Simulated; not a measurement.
## Mn3Si: levels along high-symmetry lines

```
CELL_PARAMETERS angstrom
0.00000 2.86100 2.86100
2.86100 0.00000 2.86100
2.86100 2.86100 0.00000
ATOMIC_POSITIONS crystal
Mn 0.50000 0.50000 0.50000
Mn 0.25000 0.25000 0.25000
Mn 0.75000 0.75000 0.75000
Si 0.00000 0.00000 0.00000
```

Atom numbers follow the list: Mn1, Mn2, Mn3, Si4.

The geometry is COD entry 9015794, unchecked; take it as a test cell.

The magnetic state is the one reached from the start moments; no search over orders was made, so it needn't be the ground state.

Method: DFT, PBE, all-electron LAPW, scalar-relativistic.

Settings: a Γ-centred 11×11×11 k mesh, Fermi–Dirac smearing of 0.03 eV, basis error target 1 meV/atom, spin-polarised from start moments Mn1 4, Mn2 4, Mn3 4 μB, ending with a cell moment of 1.00 μB.

Points in fractions of the reciprocal vectors of this cell: Γ (0, 0, 0), X (0.5, 0, 0.5), U (0.625, 0.25, 0.625), K (0.375, 0.375, 0.75), L (0.5, 0.5, 0.5), W (0.5, 0.25, 0.75). The path joins them by straight lines in the order Γ–X–U–K–Γ–L–W–X; legs that retrace an earlier one aren't tabulated. Energies are in eV from the Fermi level.

Q: List the spin-down levels at U between -5 and 5 eV.

A: -4.89, -3.43, -3.25, -2.17, -1.98, -1.71, -1.62, -1.27, -1.12, -0.82, 0.89, 0.97, 1.15, 1.41, 1.55, 1.62, 1.88, 4.96.

Q: List the spin-down levels at Γ between -5 and 5 eV.

A: -4.05 (×3), -3.31 (×2), -1.40 (×3), 0.00 (×3), 0.78 (×2), 1.93 (×2), 3.75, 4.29 (×3).

Q: List the spin-up levels at X between -5 and 5 eV.

A: -4.02, -3.71, -2.60 (×2), -2.48 (×2), -2.30, -1.65, -1.07, -0.14 (×2), 0.15, 0.83, 0.88 (×2), 1.20, 1.62.

Q: What is the band gap?

A: none: bands cross the Fermi level, a metal.

The run behind this (4 atoms in its input) needed 2.6 min of wall time on one thread (processor not recorded). The program was a development build.
